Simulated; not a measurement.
# GdAg (Pm-3m): notebook

One crystal, GdAg, is run at these levels: PBEsol; tasks: single point.

All numbers are computed with an electronic-structure code; they aren't measurements. Logs are shortened: lines on timing, memory, paths and dates and some standing lists are left out, and cuts for length are marked.

## Step 1: Starting point

Symmetry: Pm-3m, No. 221, cubic system. Conventional cell: a = 3.653 Å, b = 3.653 Å, c = 3.653 Å, α = 90.00°, β = 90.00°, γ = 90.00°. Around Gd (site symmetry m-3m) lie 8 Ag at 3.16 Å. Around Ag (site symmetry m-3m) lie 8 Gd at 3.16 Å.

## Step 2: Single point, PBEsol

Contents of input.yaml:

```yaml
crystal:
  lattice:
    - [3.653, 0.0, 0.0]
    - [0.0, 3.653, 0.0]
    - [0.0, 0.0, 3.653]
  atoms:
    - { symbol: Gd, position: [0.5, 0.5, 0.5] }
    - { symbol: Ag, position: [0.0, 0.0, 0.0] }
hamiltonian:
  xc: pbesol
  pseudopotentials: { kind: paw }
kpoints:
  mp_grid: { grid: [7, 7, 7] }
scf:
  occupations: { method: fermi_dirac, width: 0.05 }
output:
  forces: true
  stress: true
  eigenvalues: true
```

Potentials or basis: built-in PAW.

Started as:

```sh
> dft run input.yaml --threads 2 --pin off --max-ram 5632MiB --backend cpu --events-out ev --progress --plain --runs-dir out
```

Standard output:

```text
Warning: RAYON_NUM_THREADS=2 ignored (pool sized by the plan → 2); use --threads N
band count auto-derived: 25 (N_el = 37.0; filled up to band 19; 23 by the electrons, moments and atoms)
Engine: dft, aarch64-unknown-linux-gnu
Pseudopotentials: kind: paw
Pseudopotential: Gd, paw, valence charge 18, recommended cutoff 420 eV (normal), Gd.paw
Pseudopotential: Ag, paw, valence charge 19, recommended cutoff 420 eV (normal), Ag.paw
Functional definition: PBEsol
  exchange = pbesol_x
  correlation = pbesol_c
Crystal: 2 atoms, lattice volume = 48.747 Å³
Basis set: ecut = 420 eV, 949 PW (Γ), exchange–correlation on 50×50×50 points (8 copies of the dense FFT grid, shifted against one another)
Bands: 25, of which v1, the nominal top of the filled ones, is band 19 counted from 1 (18 counted from 0)
Symmetry: 48 space group operations
Space group: Pm-3m (ITA 221), of the structure as read, at distance tolerance 3.7e-5 Å
k-points: 20 of 343
Non-local potential: Gd, projectors of the file, l = 0: 3, l = 1: 2, l = 2: 2, l = 3: 3
Non-local potential: Ag, projectors of the file, l = 0: 3, l = 1: 2, l = 2: 2, l = 3: 1
PAW form: soft (Blöchl's): semilocal exchange-correlation on the pseudo side does not see the compensation charge
PAW frozen core: Gd, regenerated for the run's functional, and the local potential with it (the file was generated under x = pbe(κ = 0.804, μ = 0.2195149727645171), c = pbe(β = 0.06672455060314922))
PAW frozen core: Ag, regenerated for the run's functional, and the local potential with it (the file was generated under x = pbe(κ = 0.804, μ = 0.2195149727645171), c = pbe(β = 0.06672455060314922))
PAW one-centre angular grid: Gd, 590 points (default); XC on 64 Gauss nodes
PAW one-centre angular grid: Ag, 590 points (default); XC on 64 Gauss nodes
Initial density: superposition of atomic densities (neutral atoms: chi_scale 0, normalization atom), corrected by the library's trained network
Initial wavefunctions: pseudopotential atomic-orbital guess
Functional: x = pbesol(κ = 0.804, μ = 0.12345679012345678), c = pbesol(β = 0.046)
SCF iter   1: F=—  HF=-16743.540454 eV  |F-HF|=—  |Δ(HF+E_count)|=         —  Δρ=8.00e-3  dr2=2.99e-2  ethr=1.77e-3  ⟨swp⟩=5.2  Hψ=1801  notcnv=0
preconditioner: auto → Kerker (q_TF=auto, 2.606 Å⁻¹)  [metal: Δε(μ)=0.001 eV  Ē_g=7.552 eV  σ=0.050 eV  W_gap=0.00  n_scr=18 (ndim 8)  ℏωp=27.6 eV  f_vac=0.000  D(μ)=49.39/eV (n_scr^D=2006)]
SCF iter   2: F=—  HF=-16743.535293 eV  |F-HF|=—  |Δ(HF+E_count)|=   5.16e-3  Δρ=3.83e-3  dr2=4.60e-3  ethr=8.07e-5  ⟨swp⟩=2.2  Hψ=932  notcnv=0
SCF iter   3: F=—  HF=-16743.537142 eV  |F-HF|=—  |Δ(HF+E_count)|=   1.85e-3  Δρ=6.61e-3  dr2=4.21e-3  ethr=1.24e-5  ⟨swp⟩=2.2  Hψ=625  notcnv=0  recentre
SCF iter   4: F=—  HF=-16743.534252 eV  |F-HF|=—  |Δ(HF+E_count)|=   2.89e-3  Δρ=1.17e-3  dr2=4.59e-4  ethr=1.14e-5  ⟨swp⟩=1.0  Hψ=500  notcnv=0
SCF iter   5: F=—  HF=-16743.534183 eV  |F-HF|=—  |Δ(HF+E_count)|=   6.88e-5  Δρ=2.77e-4  dr2=3.53e-5  ethr=1.24e-6  ⟨swp⟩=2.0  Hψ=764  notcnv=0
SCF iter   6: F=—  HF=-16743.534184 eV  |F-HF|=—  |Δ(HF+E_count)|=   5.75e-7  Δρ=5.87e-5  dr2=1.60e-6  ethr=9.54e-8  ⟨swp⟩=1.2  Hψ=565  notcnv=0
SCF iter   7: F=—  HF=-16743.534184 eV  |F-HF|=—  |Δ(HF+E_count)|=   7.33e-8  Δρ=1.87e-5  dr2=2.39e-7  ethr=4.33e-9  ⟨swp⟩=2.9  Hψ=806  notcnv=0
SCF iter   8: F=-16743.534184 eV  HF=-16743.534184 eV  |F-HF|=6.38e-9  |Δ(HF+E_count)|=   3.55e-9  Δρ=3.49e-6  dr2=6.79e-9  ethr=2.70e-10  ⟨swp⟩=5.4  Hψ=1928  notcnv=0
SCF 1 converged in 8 iterations: F = -16743.534184 eV  dr2 = 6.79e-9
SCF converged after 8 iterations
Free energy (F): -16743.534184 eV
Harris-Foulkes:  -16743.534184 eV  (|F-HF|=6.38e-9)
Internal energy: -16743.168633 eV  (E = F + TS)
E sigma→0 (E₀):  -16743.351408 eV
Entropy (-TS):   -0.365551 eV (-182.775 meV/atom)
Fermi energy:    14.175351 eV
--- Per-component energies (eV) ---
  E_band       = -255.846004
  E_kinetic    = 922.898811
  E_local      = -4540.718900  (includes V_loc(G=0)·N_el)
  E_nonlocal   = 398.975601
  E_hartree    = 1985.676231
  E_xc         = -410.155051
  E_vxc        = -480.220222  (∫ρ·V_xc dr)
  E_paw        = -10189.117587  (= ΣΔE_a)
  E_vpaw       = -528.137112  (= ΣTr[D̂ρ^β])
  E_aug_tail   = 0.000283  (compensation charges beyond the density's cutoff)
  E_ewald      = -4911.711932
  E_core_change = 0.983910  (= ΣΔE_core)
  E_smearing   = -0.365551  (= −TS)
  E_closure    = -0.000000  (closes the sum)
  Σ components = -16743.534184   (vs F -16743.534184, Δ=0.00e0)
--- Forces (eV/Å), atoms counted from 1 ---
  atom   1  Gd     0.00000000    -0.00000000     0.00000000
  atom   2  Ag    -0.00000000    -0.00000000    -0.00000000
  max |Σ_I F_I| component: 2.30e-29 eV/Å
--- Stress (GPa, compression-positive) ---
       -2.478814       0.000000       0.000000
       -0.000000      -2.478814       0.000000
        0.000000      -0.000000      -2.478814
  P = ⅓ Tr σ = -2.4788 GPa (-24.788 kbar)
--- Band table (eV; the first three rows and the last of 20) ---
  k-point 0: bands = ["-78.1094", "-41.5879", "-41.5879", "-41.5879", "-28.0365", "-5.9183", "-5.9183", "-5.9183", "8.2367", "8.8744", "8.8744", "9.6081", "9.6081", "9.6081", "14.1230", "14.1230", "14.1230", "14.1398", "14.1398", "14.1398", "14.1964", "15.3898", "15.3898", "19.8342", "19.8342"]
  k-point 1: bands = ["-78.1094", "-41.5887", "-41.5878", "-41.5878", "-28.0321", "-6.0069", "-5.9122", "-5.9122", "8.5687", "8.9164", "8.9963", "9.5893", "9.5893", "9.6185", "14.1050", "14.1248", "14.1359", "14.1359", "14.1565", "14.1565", "14.2036", "15.3360", "15.3589", "18.5237", "18.5237"]
  k-point 2: bands = ["-78.1094", "-41.5904", "-41.5877", "-41.5877", "-28.0221", "-6.1990", "-5.8985", "-5.8985", "9.0142", "9.1866", "9.5494", "9.5494", "9.5812", "9.6422", "13.9799", "14.1308", "14.1635", "14.1635", "14.2046", "14.2046", "14.2204", "14.6398", "15.2069", "17.2727", "17.2727"]
  k-point 19: bands = ["-78.1091", "-41.5912", "-41.5911", "-41.5911", "-27.9731", "-6.2329", "-6.2324", "-6.2324", "9.2751", "9.3455", "9.3455", "9.9489", "9.9489", "12.6962", "13.3527", "13.3527", "13.9538", "14.1367", "14.1367", "14.1386", "14.2211", "14.2550", "14.2550", "17.4367", "19.9051"]
```

Run time: 1 s. Hardware: 2 threads of Arm Neoverse V2, shared host; peak memory 0.32 GiB.

Results:

* Free energy: -16743.5342 eV
* Pressure: -2.5 GPa
* Band gap on the k mesh: none (metal or under the smearing width)

Levels at points of the mesh, in eV from the Fermi level:
| k point | band 16 | band 17 | band 18 | band 19 | band 20 | band 21 | band 22 | band 23 |
| --- | --- | --- | --- | --- | --- | --- | --- | --- |
| (0.00, 0.00, 0.00) | -0.05 | -0.05 | -0.04 | -0.04 | -0.04 | 0.02 | 1.21 | 1.21 |

Caveat: without U or exact exchange the f levels are misplaced, which can close gaps and shift moments and volumes; the PAW data sets come from PBE, with cores solved anew for the run's functional, which leaves a small shift of forces and pressure.

## Step 3: Single point, PBEsol, collinear spin, ferromagnetic start

input.yaml: that of step 2 with these lines changed.

```diff
@@ -6,3 +6,3 @@
   atoms:
-    - { symbol: Gd, position: [0.5, 0.5, 0.5] }
+    - { symbol: Gd, position: [0.5, 0.5, 0.5], spin: 7.0 }
     - { symbol: Ag, position: [0.0, 0.0, 0.0] }
@@ -11,2 +11,4 @@
   pseudopotentials: { kind: paw }
+magnetization:
+  spin_polarized: true
 kpoints:
```

Potentials or basis: built-in PAW.

Started as:

```sh
> dft run input.yaml --threads 2 --pin off --max-ram 5632MiB --backend cpu --events-out ev --progress --plain --runs-dir out
```

Standard output:

```text
Warning: RAYON_NUM_THREADS=2 ignored (pool sized by the plan → 2); use --threads N
[... 7 set-up lines as earlier in the session ...]
Crystal: 2 atoms, lattice volume = 48.747 Å³
[... 56 lines left out ...]
  E_smearing   = -0.022337  (= −TS)
  E_closure    = 0.000000  (closes the sum)
  Σ components = -16750.805556   (vs F -16750.805556, Δ=0.00e0)
--- Forces (eV/Å), atoms counted from 1 ---
  atom   1  Gd     0.00000000    -0.00000000     0.00000000
  atom   2  Ag    -0.00000000    -0.00000000     0.00000000
  max |Σ_I F_I| component: 2.05e-29 eV/Å
--- Stress (GPa, compression-positive) ---
       -2.111804      -0.000000       0.000000
        0.000000      -2.111804       0.000000
        0.000000       0.000000      -2.111804
  P = ⅓ Tr σ = -2.1118 GPa (-21.118 kbar)
--- Band table (eV; the first three rows and the last of 40) ---
  k-point 0 ↑: bands = ["-77.8827", "-41.3577", "-41.3577", "-41.3577", "-30.8002", "-8.0854", "-8.0854", "-8.0854", "8.1037", "9.0429", "9.0429", "9.8157", "9.8157", "9.8157", "9.8163", "9.8163", "9.8163", "9.8224", "9.8224", "9.8224", "9.8451", "14.7068", "14.7068", "18.7204", "18.7204", "18.7204", "20.3914"]
  k-point 1 ↑: bands = ["-77.8827", "-41.3585", "-41.3577", "-41.3577", "-30.7967", "-8.1552", "-8.0805", "-8.0805", "8.4262", "9.0681", "9.1642", "9.6850", "9.6850", "9.6911", "9.8041", "9.8252", "9.8252", "9.8477", "9.9415", "9.9415", "9.9970", "14.6354", "14.7341", "17.6993", "17.6993", "18.6694", "19.4453"]
  k-point 2 ↑: bands = ["-77.8826", "-41.3603", "-41.3576", "-41.3576", "-30.7888", "-8.3080", "-8.0695", "-8.0695", "9.1196", "9.2205", "9.5254", "9.5688", "9.5688", "9.5896", "9.8018", "9.8464", "9.8464", "9.9308", "10.0343", "10.0343", "10.1456", "14.1878", "14.4643", "16.5389", "16.5389", "18.5545", "18.8467"]
  k-point 19 ↓: bands = ["-77.8668", "-41.3461", "-41.3461", "-41.3461", "-27.6613", "-6.0962", "-6.0957", "-6.0957", "9.5202", "9.5921", "9.5921", "10.2116", "10.2116", "12.8924", "13.5244", "13.5244", "14.6651", "14.9175", "14.9175", "14.9191", "15.0064", "15.0285", "15.0285", "17.7816", "20.0494", "20.0494", "20.4582"]
```

Run time: 2.7 s. Hardware: 2 threads of Arm Neoverse V2, shared host; peak memory 0.37 GiB.

What came out:

- Free energy: -16750.8056 eV
- Pressure: -2.1 GPa
- Band gap on the k mesh: none (metal or under the smearing width)
- Net moment: 7.29 μB per cell
- Absolute moment: 7.30 μB per cell
- Site moments: Gd +7.03; Ag +0.04 μB

Levels at points of the mesh, in eV from the Fermi level:
Spin up:
```csv
k point,band 20,band 21,band 22,band 23,band 24,band 25
"(0.00, 0.00, 0.00)",-4.68,-4.66,0.20,0.20,4.22,4.22
```
Spin down:
```tsv
k point	band 12	band 13	band 14	band 15	band 16	band 17
(0.00, 0.00, 0.00)	-4.65	-4.65	-4.65	0.39	0.39	0.39
```

Caveat: spin-orbit coupling is left out, which moves the levels of the heavy elements; without U or exact exchange the f levels are misplaced, which can close gaps and shift moments and volumes; the PAW data sets come from PBE, with cores solved anew for the run's functional, which leaves a small shift of forces and pressure. The state reached can hang on the start; a lower one may exist.

## Step 4: Single point, PBEsol, collinear spin, random start

input.yaml: that of step 3 with these lines changed.

```diff
@@ -6,3 +6,3 @@
   atoms:
-    - { symbol: Gd, position: [0.5, 0.5, 0.5], spin: 7.0 }
+    - { symbol: Gd, position: [0.5, 0.5, 0.5], spin: -1.17 }
     - { symbol: Ag, position: [0.0, 0.0, 0.0] }
@@ -21 +21,5 @@
   eigenvalues: true
+  write_density: true
+  write_potential: true
+  elf: true
+  volumetric_format: npy
```

Started as:

```sh
> dft run input.yaml --threads 2 --pin off --max-ram 5632MiB --backend cpu --events-out ev --progress --plain --runs-dir out
```

Run time: 3.1 s. Hardware: 2 threads of Arm Neoverse V2, shared host; peak memory 0.38 GiB.

It converged, with:

- Free energy: -16750.8056 eV
- Pressure: -2.1 GPa
- Band gap on the k mesh: none (metal or under the smearing width)
- Net moment: -7.29 μB per cell
- Absolute moment: 7.30 μB per cell
- Site moments: Gd -7.03; Ag -0.04 μB

Levels at points of the mesh, in eV from the Fermi level:
Spin up:
| k point | band 12 | band 13 | band 14 | band 15 | band 16 | band 17 |
| --- | --- | --- | --- | --- | --- | --- |
| (0.00, 0.00, 0.00) | -4.65 | -4.65 | -4.65 | 0.39 | 0.39 | 0.39 |
Spin down:
```
           k point  band 20  band 21  band 22  band 23  band 24  band 25
(0.00, 0.00, 0.00)    -4.68    -4.66     0.20     0.20     4.22     4.22
```

Caveat: spin-orbit coupling is left out, which moves the levels of the heavy elements; without U or exact exchange the f levels are misplaced, which can close gaps and shift moments and volumes; the PAW data sets come from PBE, with cores solved anew for the run's functional, which leaves a small shift of forces and pressure. The state reached can hang on the start; a lower one may exist.

## Step 5: Single point, PBEsol, collinear spin, ferromagnetic start

input.yaml: that of step 4 with these lines changed.

```diff
@@ -6,3 +6,3 @@
   atoms:
-    - { symbol: Gd, position: [0.5, 0.5, 0.5], spin: -1.17 }
+    - { symbol: Gd, position: [0.5, 0.5, 0.5], spin: 8.5 }
     - { symbol: Ag, position: [0.0, 0.0, 0.0] }
@@ -21,5 +21 @@
   eigenvalues: true
-  write_density: true
-  write_potential: true
-  elf: true
-  volumetric_format: npy
```

Started as:

```sh
> dft run input.yaml --threads 2 --pin off --max-ram 5632MiB --backend cpu --events-out ev --progress --plain --runs-dir out
```

Run time: 2.9 s. Hardware: 2 threads of Arm Neoverse V2, shared host; peak memory 0.37 GiB.

Results (log left out):

- Free energy: -16750.8056 eV
- Pressure: -2.1 GPa
- Band gap on the k mesh: none (metal or under the smearing width)
- Net moment: 7.29 μB per cell
- Absolute moment: 7.30 μB per cell
- Site moments: Gd +7.03; Ag +0.04 μB

Levels at points of the mesh, in eV from the Fermi level:
Spin up:
```tsv
k point	band 19	band 20	band 21	band 22	band 23	band 24	band 25	band 26
(0.00, 0.00, 0.00)	-4.68	-4.68	-4.66	0.20	0.20	4.22	4.22	4.22
```
Spin down:
```tsv
k point	band 11	band 12	band 13	band 14	band 15	band 16	band 17	band 18
(0.00, 0.00, 0.00)	-5.37	-4.65	-4.65	-4.65	0.39	0.39	0.39	0.41
```

Caveat: spin-orbit coupling is left out, which moves the levels of the heavy elements; without U or exact exchange the f levels are misplaced, which can close gaps and shift moments and volumes; the PAW data sets come from PBE, with cores solved anew for the run's functional, which leaves a small shift of forces and pressure. The state reached can hang on the start; a lower one may exist.

## Step 6: Summary

| spin | gap on the mesh (eV) | pressure (GPa) | moment (μB) |
| --- | --- | --- | --- |
| off | none | -2.5 | - |
| collinear, ferromagnetic start | none | -2.1 | 7.29 |
| collinear, random start | none | -2.1 | 7.29 |

Alike in all rows: task single point; level PBEsol; potentials or basis built-in PAW; cell as given; k mesh 7 × 7 × 7; cutoff (eV) 420; smearing fermi-dirac 0.05 eV.

Every run on the cell as given and a fine mesh finds a metal.

Caveats: without U or exact exchange the f levels are misplaced, which can close gaps and shift moments and volumes; the PAW data sets come from PBE, with cores solved anew for the run's functional, which leaves a small shift of forces and pressure; spin-orbit coupling is left out, which moves the levels of the heavy elements (some runs).

Absolute energies hang on the potentials; compare differences alone.
